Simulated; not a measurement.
# LaTe: pressure against volume

The task here is to estimate one member of a computed series from the others.

Method: DFT PBE, scalar-relativistic.

## Starting point

The structure is cubic, space group Fm-3m (No. 225). The conventional cell has a = 6.422 Å, b = 6.422 Å, c = 6.422 Å, α = 90.00°, β = 90.00°, γ = 90.00°. La (site symmetry m-3m) has 6 Te at 3.21 Å as nearest neighbours. Te (site symmetry m-3m) has 6 La at 3.21 Å as nearest neighbours.

Structure file:

```cif
data_structure
_symmetry_space_group_name_H-M 'Fm-3m'
_symmetry_Int_Tables_number 225
_cell_length_a 6.4220
_cell_length_b 6.4220
_cell_length_c 6.4220
_cell_angle_alpha 90.000
_cell_angle_beta 90.000
_cell_angle_gamma 90.000
_cell_volume 264.86
loop_
_atom_site_label
_atom_site_type_symbol
_atom_site_symmetry_multiplicity
_atom_site_Wyckoff_symbol
_atom_site_fract_x
_atom_site_fract_y
_atom_site_fract_z
_atom_site_occupancy
La1 La 4 a 0.00000 0.00000 0.00000 1
Te1 Te 4 b 0.50000 0.00000 0.00000 1
```

The file gives the conventional cell by its symmetry; the runs use the cell typed in the input.

The structure is an experimental refinement, used without relaxation.

Atoms are numbered in the order of the input: La1, Te2.

Set-up of the first run:

input.yaml reads:

```yaml
crystal:
  lattice:
    - [0.0, 3.1460086003, 3.1460086003]
    - [3.1460086003, 0.0, 3.1460086003]
    - [3.1460086003, 3.1460086003, 0.0]
  atoms:
    - { symbol: La, position: [0.0, 0.0, 0.0] }
    - { symbol: Te, position: [0.5, 0.5, 0.5] }
kpoints:
  mp_grid: { grid: [10, 10, 10] }
scf:
  occupations: { method: fermi_dirac, width: 0.08 }
hamiltonian:
  xc: pbe
  pseudopotentials: { kind: all_electron, lapw: { basis_error: 0.001 } }
output:
  forces: true
  stress: true
  eigenvalues: true
```

On the command line:

```
> dft run input.yaml --threads 1 --pin off --max-ram 2048MiB --backend cpu --events-out ev --progress --plain --runs-dir out
```

Among the steps run: Volume × 0.9405, LAPW; Volume × 0.9405, PAW; Volume × 0.9405, crystal datasets; Volume × 0.98, LAPW; Volume × 0.98, PAW; Volume × 1.02, LAPW; Volume × 1.02, PAW; Volume × 1.06, LAPW; Volume × 1.06, PAW; Volume × 1.06, crystal datasets.

One table of the session follows, with a row left open; its other results are not shown here.

It belongs to the step «The equation of state». 

| method | volume (Å³/atom) | pressure (GPa) |
| --- | --- | --- |
| LAPW | 31.137 | 6.25 |
| LAPW | 32.445 | 3.18 |
| LAPW | 33.107 | 1.85 |
| LAPW | 33.769 | 0.66 |
| LAPW | 35.094 | -1.36 |
| PAW | 31.137 | 6.22 |
| PAW | 32.445 | ? |
| PAW | 33.107 | 1.83 |
| PAW | 33.769 | 0.64 |
| PAW | 35.094 | -1.38 |
| crystal datasets | 31.137 | 6.25 |
| crystal datasets | 33.107 | 1.85 |
| crystal datasets | 35.094 | -1.37 |

Estimate the missing values for PAW, 32.445.

The run gave: pressure (GPa): 3.15. In the column «pressure (GPa)» it lies between crystal datasets, 33.107 (1.85) and LAPW, 32.445 (3.18).

Caveats from the session: Warnings in the runs' records: gradients without spin orbit, crystal datasets made.

Timing: 13 timed runs behind this (inputs of 2 atoms) took 6.4 to 26 s of wall time each (median 17 s), on one thread (processor not recorded). The program was a development build.
